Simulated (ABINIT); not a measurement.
# NbB2 (P6/mmm) in ABINIT: single point with PBE+D3(BJ)

Aim: the single point of NbB2 with PBE+D3(BJ).

All numbers are computed with ABINIT 10.8.3 (patched build); they aren't measurements. Logs are shortened: lines on timing, memory, paths and dates and some standing lists are left out, and cuts for length are marked. The log counts tension as positive stress, the text compression.

### Step 1. The undisturbed crystal

It takes space group P6/mmm (No. 191, hexagonal). Conventional cell: a = 3.086 Å, b = 3.086 Å, c = 3.306 Å, α = 90.00°, β = 90.00°, γ = 120.00°. Nb (site symmetry 6/mmm) has 12 B at 2.43 Å as nearest neighbours. B (site symmetry -6m2) has 3 B at 1.78 Å as nearest neighbours.

### Step 2. Single point, PBE+D3(BJ), collinear spin, ferromagnetic start (volume scaled by 1.15)

Input file run.py:

```python
import json, os
import numpy as np
from ase.units import GPa
from ase.calculators.abinit import Abinit, AbinitProfile
from ase import Atoms

atoms = Atoms(['Nb', 'B', 'B'],
              cell=[[3.2331699611, 0.0, 0.0], [-1.6165849805, 2.8000073211, 0.0], [0.0, 0.0, 3.4636616628]],
              scaled_positions=[[0.0, 0.0, 0.0], [0.6666666667, 0.3333333333, 0.5], [0.3333333333, 0.6666666667, 0.5]],
              pbc=True)
atoms.set_initial_magnetic_moments([0.5, 0.0, 0.0])

profile = AbinitProfile(command='abinit', pp_paths=[os.path.abspath('pseudos')])
params = dict(
    pps='upf', xc='PBE',
    chksymtnons=0,
    tolsym=1e-06,
    ecut=1115.6668,
    kptopt=1,
    ngkpt=[10, 10, 8],
    nshiftk=1,
    shiftk=[0.0, 0.0, 0.0],
    ixc=11,
    vdw_xc=7,
    nband=14,
    occopt=6,
    tsmear=0.05,
    nstep=100,
    tolvrs=1e-10,
    prtwf=0,
    prtden=0,
)

atoms.calc = Abinit(profile=profile, directory='run', **params)
energy = atoms.get_potential_energy()
forces = atoms.get_forces()
stress = atoms.get_stress()
print(f'energy {energy:.6f} eV')
print('forces (eV/A)')
print(np.round(forces, 5))
print('stress (GPa, Voigt, tension positive)', np.round(stress / GPa, 4))
json.dump(dict(energy=energy, forces=forces.tolist(), stress=stress.tolist(), cell=atoms.cell.tolist(), frac=atoms.get_scaled_positions(wrap=False).tolist()), open('results.json', 'w'))
```

Potentials or basis: PseudoDojo NC SR PBE v0.5 stringent.

Started as:

```console
> python run.py
```

Output:

```text
energy -1857.984314 eV
forces (eV/A)
[[ 0. -0. -0.]
 [ 0.  0. -0.]
 [-0. -0. -0.]]
stress (GPa, Voigt, tension positive) [34.237  34.237  30.8191  0.      0.     -0.    ]
```

abinit.in:

```text
spinat
0.00000000000000 0.00000000000000 0.50000000000000
0.00000000000000 0.00000000000000 0.00000000000000
0.00000000000000 0.00000000000000 0.00000000000000
chksymtnons 0
ecut 1115.6668 eV
ixc 11
kptopt 1
natom 3
nband 14
ngkpt
10 10 8
nshiftk 1
nsppol 2
nstep 100
occopt 6
prtden 0
prtwf 0
shiftk
0.0 0.0 0.0
tolsym 1e-06
tolvrs 1e-10
tsmear 0.05 eV
vdw_xc 7
#Definition of the unit cell
acell
1.00000000000000 1.00000000000000 1.00000000000000 Angstrom
rprim
3.23316996110000 0.00000000000000 0.00000000000000
-1.61658498050000 2.80000732110000 0.00000000000000
0.00000000000000 0.00000000000000 3.46366166280000
chkprim 0 # Allow non-primitive cells
#Definition of the atom types
ntypat 2
znucl 5 41
#Enumerate different atomic species
typat
 2 1 1
pseudos "./pseudos/05_B.upf,
./pseudos/41_Nb.upf"
#Definition of the atoms
xcart
0.00000000000000 0.00000000000000 0.00000000000000
3.05490287271790 1.76374899556274 3.27268596762647
-0.00000000024250 3.52749799165460 3.27268596762647
chkexit 1 # abinit.exit file in the running directory terminates after the current SCF
```

abinit.abo:

```text
.Version 10.8.3 of ABINIT
 Symmetries : space group P6/m m m (#191); Bravais hP (primitive hexag.)
================================================================================
 Values of the parameters that define the memory need of the present run
     intxc =       0    ionmov =       0      iscf =       7    lmnmax =       6
     lnmax =       6     mgfft =      40  mpssoang =       3    mqgrid =    3001
     natom =       3  nloc_mem =       1    nspden =       2   nspinor =       1
    nsppol =       2      nsym =      24    n1xccc =    2501    ntypat =       2
    occopt =       6   xclevel =       2
       mpw =        2677          nfft =       51840          nkpt =          70
================================================================================
================================================================================

--------------------------------------------------------------------------------
------------- Echo of variables that govern the present computation ------------
--------------------------------------------------------------------------------
 -outvars: echo values of preprocessed input variables --------
            acell      1.8897261259E+00  1.8897261259E+00  1.8897261259E+00 Bohr
              amu      1.08110000E+01  9.29063800E+01
          chkexit           1
          chkprim           0
      chksymtnons           0
             ecut      4.09999987E+01 Hartree
                       outvar_i_n : Printing only first  50 k-points.
              ixc          11
                       outvar_i_n : Printing only first  50 k-points.
         kptrlatt       10    0    0      0   10    0      0    0    8
          kptrlen      5.23629755E+01
            natom           3
            nband          14
            ngfft          36      36      40
             nkpt          70
           nspden           2
           nsppol           2
            nstep         100
             nsym          24
           ntypat           2
                       prtocc : prtvol=0, do not print more k-points.
                       1.000000  1.000000  1.000000  1.000000  1.000000  1.000000
                       1.000000  1.000000  1.000000  1.000000  0.000000  0.000000
                       0.000000  0.000000
                       1.000000  1.000000  1.000000  1.000000  1.000000  1.000000
                       1.000000  1.000000  1.000000  1.000000  0.000000  0.000000
                       0.000000  0.000000
                       1.000000  1.000000  1.000000  1.000000  1.000000  1.000000
                       1.000000  1.000000  1.000000  1.000000  0.000000  0.000000
                       0.000000  0.000000
                       1.000000  1.000000  1.000000  1.000000  1.000000  1.000000
                       1.000000  1.000000  1.000000  1.000000  0.000000  0.000000
                       0.000000  0.000000
                       1.000000  1.000000  1.000000  1.000000  1.000000  1.000000
                       1.000000  1.000000  1.000000  1.000000  0.000000  0.000000
                       0.000000  0.000000
                       1.000000  1.000000  1.000000  1.000000  1.000000  1.000000
                       1.000000  1.000000  1.000000  1.000000  0.000000  0.000000
[... 118 lines left out ...]
                       1.000000  1.000000  1.000000  1.000000  1.000000  1.000000
                       1.000000  1.000000  1.000000  0.000000  0.000000  0.000000
                       0.000000  0.000000
                       1.000000  1.000000  1.000000  1.000000  1.000000  1.000000
                       1.000000  1.000000  1.000000  0.000000  0.000000  0.000000
                       0.000000  0.000000
                       1.000000  1.000000  1.000000  1.000000  1.000000  1.000000
                       1.000000  1.000000  1.000000  0.000000  0.000000  0.000000
                       0.000000  0.000000
                       1.000000  1.000000  1.000000  1.000000  1.000000  1.000000
                       1.000000  1.000000  1.000000  0.000000  0.000000  0.000000
                       0.000000  0.000000
                       1.000000  1.000000  1.000000  1.000000  1.000000  1.000000
                       1.000000  1.000000  1.000000  0.000000  0.000000  0.000000
                       0.000000  0.000000
                       prtocc : prtvol=0, do not print more k-points.
           occopt           6
           prtden           0
            prtwf           0
            rprim      3.2331699611E+00  0.0000000000E+00  0.0000000000E+00
                      -1.6165849805E+00  2.8000073211E+00  0.0000000000E+00
                       0.0000000000E+00  0.0000000000E+00  3.4636616628E+00
          spgroup         191
           spinat      0.0000000000E+00  0.0000000000E+00  5.0000000000E-01
[... 120 lines left out ...]
force_length_stats: {min:   4.24072251E-30, max:   5.90283591E-29, mean:   4.03033859E-29, }
...

 Integrated electronic and magnetization densities in atomic spheres:
 ------------------------------------------------------------------------------------------------------------
 Radius=ratsph(iatom), smearing ratsm=  0.0000. Diff(up-dn)=approximate z local magnetic moment.
    Atom    Radius    up_density   dn_density  Total(up+dn)  Diff(up-dn)
    1 Nb   2.00000     4.696673     4.696675      9.393348    -0.000002
    2  B   2.00000     1.270335     1.270336      2.540671    -0.000001
    3  B   2.00000     1.270335     1.270336      2.540671    -0.000001
 ------------------------------------------------------------------------------------------------------------
  Sum:                 7.237343     7.237347     14.474690    -0.000003
 Total magnetization (from the atomic spheres):               -0.000003
 Total magnetization (exact up - dn):                         -0.000005

================================================================================

 ----iterations are completed or convergence reached----

 Mean square residual over all n,k,spin=   64.280E-08; max=  21.562E-05
 reduced coordinates (array xred) for    3 atoms
       0.000000000000      0.000000000000      0.000000000000
       0.666666666667      0.333333333333      0.500000000000
       0.333333333333      0.666666666667      0.500000000000
 rms dE/dt=  1.3275E-28; max dE/dt=  2.3561E-28; dE/dt below (all hartree)
    1       0.000000000000      0.000000000000      0.000000000000
    2      -0.000000000000     -0.000000000000      0.000000000000
    3       0.000000000000      0.000000000000      0.000000000000

 cartesian coordinates (angstrom) at end:
    1      0.00000000000000     0.00000000000000     0.00000000000000
    2      1.61658498056667     0.93333577370000     1.73183083140000
    3      0.00000000003333     1.86667154740000     1.73183083140000

 cartesian forces (hartree/bohr) at end:
    1      0.00000000000000    -0.00000000000000    -0.00000000000000
    2      0.00000000000000     0.00000000000000    -0.00000000000000
    3     -0.00000000000000    -0.00000000000000    -0.00000000000000
 frms,max,avg= 2.7537499E-29 5.8309934E-29   0.000E+00  0.000E+00  0.000E+00 h/b

 cartesian forces (eV/Angstrom) at end:
    1      0.00000000000000    -0.00000000000000    -0.00000000000000
    2      0.00000000000000     0.00000000000000    -0.00000000000000
    3     -0.00000000000000    -0.00000000000000    -0.00000000000000
 frms,max,avg= 1.4160351E-27 2.9984174E-27   0.000E+00  0.000E+00  0.000E+00 e/A
 length scales=  1.889726125908  1.889726125908  1.889726125908 bohr
              =  1.000000000000  1.000000000000  1.000000000000 angstroms
 Fermi (or HOMO) energy (hartree) =   0.48772   Average Vxc (hartree)=  -0.46683
 Magnetization (Bohr magneton)=  5.29405322E-06
 Total spin up =  9.49999735E+00   Total spin down =  9.50000265E+00
 Eigenvalues (hartree) for nkpt=  70  k points, SPIN UP:
 kpt#   1, nband= 14, wtk=  0.00125, kpt=  0.0000  0.0000  0.0000 (reduced coord)
  -1.56609   -0.68917   -0.67687   -0.67687   -0.00454    0.35008    0.35008    0.35370
   0.37982    0.52544    0.52544    0.58682    0.58682    0.62642
      occupation numbers for kpt#   1
   1.00000    1.00000    1.00000    1.00000    1.00000    1.00000    1.00000    1.00000
   1.00000    0.00000    0.00000    0.00000    0.00000    0.00000
 prteigrs : prtvol=0 or 1, do not print more k-points.

 Eigenvalues (hartree) for nkpt=  70  k points, SPIN DOWN:
 kpt#   1, nband= 14, wtk=  0.00125, kpt=  0.0000  0.0000  0.0000 (reduced coord)
  -1.56609   -0.68917   -0.67687   -0.67687   -0.00454    0.35008    0.35008    0.35370
   0.37982    0.52544    0.52544    0.58682    0.58682    0.62642
      occupation numbers for kpt#   1
   1.00000    1.00000    1.00000    1.00000    1.00000    1.00000    1.00000    1.00000
   1.00000    0.00000    0.00000    0.00000    0.00000    0.00000
 prteigrs : prtvol=0 or 1, do not print more k-points.

--- !EnergyTerms
iteration_state     : {dtset: 1, }
comment             : Components of total free energy in Hartree
kinetic             :  2.19310145868920E+01
hartree             :  8.66117320643638E+00
xc                  : -1.54630130038900E+01
Ewald energy        : -5.46985639493716E+01
psp_core            :  2.01868203203572E+00
local_psp           : -3.84895249097981E+01
non_local_psp       :  7.80419579596237E+00
VdWaals_dft_d       : -4.35895572789676E-02
internal            : -6.82796257990122E+01
'-kT*entropy'       : -3.83574924730709E-05
total_energy        : -6.82796641565047E+01
total_energy_eV     : -1.85798431410851E+03
band_energy         : -4.14750708748133E+00
...

 Cartesian components of stress tensor (hartree/bohr^3)
  sigma(1 1)=  1.16369030E-03  sigma(3 2)=  0.00000000E+00
  sigma(2 2)=  1.16369030E-03  sigma(3 1)=  0.00000000E+00
  sigma(3 3)=  1.04751827E-03  sigma(2 1)= -1.91134081E-13

-Cartesian components of stress tensor (GPa)         [Pressure= -3.3098E+01 GPa]
- sigma(1 1)=  3.42369508E+01  sigma(3 2)=  0.00000000E+00
- sigma(2 2)=  3.42369507E+01  sigma(3 1)=  0.00000000E+00
- sigma(3 3)=  3.08190515E+01  sigma(2 1)= -5.62335881E-09

== END DATASET(S) ==============================================================
================================================================================

 -outvars: echo values of variables after computation  --------
            acell      1.8897261259E+00  1.8897261259E+00  1.8897261259E+00 Bohr
           etotal     -6.8279664157E+01
            fcart      3.6725734221E-30 -2.1203612539E-30 -0.0000000000E+00
                       9.1814335551E-30  5.8309934480E-29 -0.0000000000E+00
                      -1.2854006977E-29 -5.6189573226E-29 -0.0000000000E+00
            rprim      3.2331699611E+00  0.0000000000E+00  0.0000000000E+00
                      -1.6165849805E+00  2.8000073211E+00  0.0000000000E+00
                       0.0000000000E+00  0.0000000000E+00  3.4636616628E+00
           strten      1.1636903034E-03  1.1636903032E-03  1.0475182682E-03
                       0.0000000000E+00  0.0000000000E+00 -1.9113408120E-13
           xangst      0.0000000000E+00  0.0000000000E+00  0.0000000000E+00
                       1.6165849806E+00  9.3333577370E-01  1.7318308314E+00
                       3.3333593778E-11  1.8666715474E+00  1.7318308314E+00
             xred      0.0000000000E+00  0.0000000000E+00  0.0000000000E+00
                       6.6666666667E-01  3.3333333333E-01  5.0000000000E-01
                       3.3333333333E-01  6.6666666667E-01  5.0000000000E-01
 Calculation completed.
```

Wall time 3.6 min (1 thread of Arm Neoverse V1, shared host); peak memory 0.15 GiB.

What came out:

| Property | Result |
| --- | --- |
| Free energy | -1857.9843 eV |
| Pressure | -33.1 GPa |
| Band gap on the k mesh | none (metal or under the smearing width) |
| Net moment | 0.00 μB per cell |
| Valence electrons inside the program's atomic spheres | Nb 9.39; B 2.54 |

Caveat: small starting moments can end in a higher magnetic state in this program; pairwise dispersion overbinds metals, which lowers pressure and volume.
